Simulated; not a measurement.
# Energy against total moment in CoSbS

We look at CoSbS: an experimental structure (space group Pmn2_1), with 6 atoms per cell. Source: COD entry 9004093, which need not be the ambient phase.

```
CELL_PARAMETERS angstrom
3.60800 0.00000 0.00000
0.00000 4.87300 0.00000
0.00000 0.00000 5.85200
ATOMIC_POSITIONS crystal
Co 0.00000 0.28060 0.00000
Co 0.50000 0.71940 0.50000
Sb 0.00000 0.04120 0.37400
Sb 0.50000 0.95880 0.87400
S 0.00000 0.45400 0.63370
S 0.50000 0.54600 0.13370
```

Atoms are numbered from 1 in the order listed.

Computed with an electronic-structure code, DFT, PBE+U, PAW, plane waves, scalar-relativistic.

```json
{
 "Hubbard term (Dudarev form)": "U − J = 3.7 eV on Co d, on Löwdin-orthonormalised all-electron atomic orbitals",
 "Plane-wave cutoff": "420 eV",
 "k-point mesh": "6×5×4 (Γ-centred)",
 "Occupations": "Fermi–Dirac smearing, 0.03 eV",
 "Valence electrons": "76"
}
```

Site moments are integrals over atomic spheres and don't add up to the total.

A static U favours moments and orbital order; the result depends on U and need not be the measured state.

For a metal this mesh leaves errors of several meV/atom.

Each run fixes N↑ − N↓ and starts with that moment spread in parallel over the Co atoms; no search for lower states follows. Energies are free energies per cell above the lowest run, the runs with a free moment included. Each row is one local solution, which need not be the lowest state at that M. The run at M = 0 starts without moments and gives the spin-unpolarised solution; a state with cancelling moments wasn't tried, and may lie lower. The program warns that the SCF threshold is loose for stress, so pressures can be off by 0.1 GPa or more.

The run at M = 4.00 μB took 31 s on 2 threads of x86-64 server CPU, on a shared host, peak memory 0.67 GiB.

```json
{"fixed M (μB/cell)": "0.00", "F − F(lowest) (meV/cell)": "0", "moments of Co1 Co2 Sb3 Sb4 S5 S6 (μB)": "0.00 0.00 0.00 0.00 0.00 0.00", "absolute moment (μB)": "0.00", "pressure (GPa)": "1.5"}
{"fixed M (μB/cell)": "2.00", "F − F(lowest) (meV/cell)": "458", "moments of Co1 Co2 Sb3 Sb4 S5 S6 (μB)": "1.10 1.10 -0.04 -0.04 -0.01 -0.01", "absolute moment (μB)": "2.67", "pressure (GPa)": "7.8"}
{"fixed M (μB/cell)": "4.00", "F − F(lowest) (meV/cell)": "905", "moments of Co1 Co2 Sb3 Sb4 S5 S6 (μB)": "1.81 1.81 0.00 0.00 0.08 0.08", "absolute moment (μB)": "4.28", "pressure (GPa)": "15.4"}
{"fixed M (μB/cell)": "6.00", "F − F(lowest) (meV/cell)": "2771", "moments of Co1 Co2 Sb3 Sb4 S5 S6 (μB)": "2.14 2.14 0.15 0.15 0.22 0.22", "absolute moment (μB)": "6.00", "pressure (GPa)": "20.6"}
{"fixed M (μB/cell)": "8.00", "F − F(lowest) (meV/cell)": "5203", "moments of Co1 Co2 Sb3 Sb4 S5 S6 (μB)": "2.43 2.43 0.31 0.31 0.36 0.36", "absolute moment (μB)": "8.00", "pressure (GPa)": "27.6"}
```

The lowest fixed-moment run is the one at M = 0.00 μB (0 meV). With the constraint released: “parallel moments scaled by 0.1, free total moment [Co1 0.30, Co2 0.30 μB]” ends at 0.00 μB, 0 meV; “parallel moments, free total moment [Co1 3.00, Co2 3.00 μB]” ends at 0.00 μB, 0 meV. The M = 0 row needn't join the curve of the others. The run at M = 6.00 μB reads as a possible saddle point, so a lower state may exist there.
